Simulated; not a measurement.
In2Pt: levels along high-symmetry lines

```
In Pt
1.0
     0.00000    3.18200    3.18200
     3.18200    0.00000    3.18200
     3.18200    3.18200    0.00000
In Pt
2 1
Direct
  0.25000 0.25000 0.25000
  0.75000 0.75000 0.75000
  0.00000 0.00000 0.00000
```

Atom numbers follow the list: In1, In2, Pt3.

Conventional cell: a = 6.364 Å, b = 6.364 Å, c = 6.364 Å, α = 90.00°, β = 90.00°, γ = 90.00°. Around In (atom 1) lie 4 Pt at 2.76 Å. Pt (atom 3) is surrounded by 8 In at 2.76 Å.

The cell is COD entry 9009697, as deposited and not checked against the literature; nothing was relaxed.

No spin–orbit coupling, which matters for the heavy atoms here.

Theory: DFT, PBEsol, all-electron LAPW, scalar-relativistic.

Sampling and basis: a Γ-centred 11×11×11 k mesh, Fermi–Dirac smearing of 0.08 eV, basis error target 1 meV/atom, no spin polarisation.

Points in fractions of the reciprocal vectors of this cell: Γ (0, 0, 0), X (0.5, 0, 0.5), U (0.625, 0.25, 0.625), K (0.375, 0.375, 0.75), L (0.5, 0.5, 0.5), W (0.5, 0.25, 0.75). The path runs Γ–X–U–K–Γ–L–W–X. Energies are in eV from the Fermi level; (×n) counts levels within 4 meV of each other, which need not be degenerate by symmetry.

Problem. List the levels at U between -8 and 6 eV.

Solution. -6.09, -5.91, -4.92, -3.51, -3.16, -3.14, -2.62, -1.91, -0.56, 2.47, 5.47.

Problem. List the levels at W between -8 and 6 eV.

Solution. -5.81 (×2), -4.82, -4.24, -3.04, -2.75, -2.50 (×2), -1.02, 4.79 (×2).

Problem. List the levels at K between -8 and 6 eV.

Solution. -6.09, -5.91, -4.92, -3.51, -3.16, -3.14, -2.62, -1.91, -0.56, 2.47, 5.47.

Problem. What is the band gap?

Solution. none: bands cross the Fermi level, a metal.

Cost: the run behind this (3 atoms in its input) took 41 s on one thread of Intel Xeon 6975P-C (Granite Rapids), with a peak memory of 0.65 GiB. The command was `dft run input.yaml --threads 1 --pin off --max-ram 4096MiB --backend cpu --events-out ev --progress --plain --runs-dir out`. The host was shared with other jobs. The program was a development build.
